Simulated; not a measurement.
# AlCu: the cost of one run

Computed with an electronic-structure code (DFT PBEsol, scalar-relativistic, plane waves, PAW, unless a step's input says otherwise).

## (1) The system as given

The structure is cubic, space group Pm-3m (No. 221). Conventional cell: a = 2.998 Å, b = 2.998 Å, c = 2.998 Å, α = 90.00°, β = 90.00°, γ = 90.00°. Al (site symmetry m-3m) is surrounded by 8 Cu at 2.60 Å. Cu (site symmetry m-3m) has 8 Al at 2.60 Å as nearest neighbours.

Structure file:

```cif
data_structure
_symmetry_space_group_name_H-M 'P 1'
_symmetry_Int_Tables_number 1
_cell_length_a 2.9975
_cell_length_b 2.9975
_cell_length_c 2.9975
_cell_angle_alpha 90.000
_cell_angle_beta 90.000
_cell_angle_gamma 90.000
_cell_volume 26.93
loop_
_atom_site_label
_atom_site_type_symbol
_atom_site_fract_x
_atom_site_fract_y
_atom_site_fract_z
_atom_site_occupancy
Al1 Al 0.00000 0.00000 0.00000 1
Cu1 Cu 0.50000 0.50000 0.50000 1
```

The structure comes from the Materials Project (structure only).

## (2) A change within a subgroup

The change: strain xx, yy, zz, yz, xz, xy = +4.1, +4.1, +2.6, +0.1, -0.1, +0.5 %; atoms moved by 0.25 Å root mean square, at most 0.25 Å.

The input, input.yaml:

```yaml
crystal:
  lattice:
    - [3.1211562462, 0.015646997, -0.0018284805]
    - [0.015646997, 3.1211562462, 0.0018284805]
    - [-0.0018284805, 0.0018284805, 3.0761936113]
  atoms:
    - { symbol: Al, position: [0.006602969, -0.006602969, -0.0828781807] }
    - { symbol: Cu, position: [0.493397031, 0.506602969, 0.5828781807] }
basis:
  ecutwfc: 420
kpoints:
  mp_grid: { grid: [12, 12, 12] }
hamiltonian:
  xc: pbesol
scf:
  occupations: { method: gaussian, width: 0.1 }
output:
  forces: true
  stress: true
  eigenvalues: true
```

Command:

```console
dft run input.yaml --threads 1 --pin off --max-ram 1331MiB --backend cpu --events-out ev --progress --plain --runs-dir out
```

**Question.** How long does this run take on 1 thread of an x86-64 CPU, shared host, and how much memory does it need?

About 29 s, with a peak of 0.54 GiB.
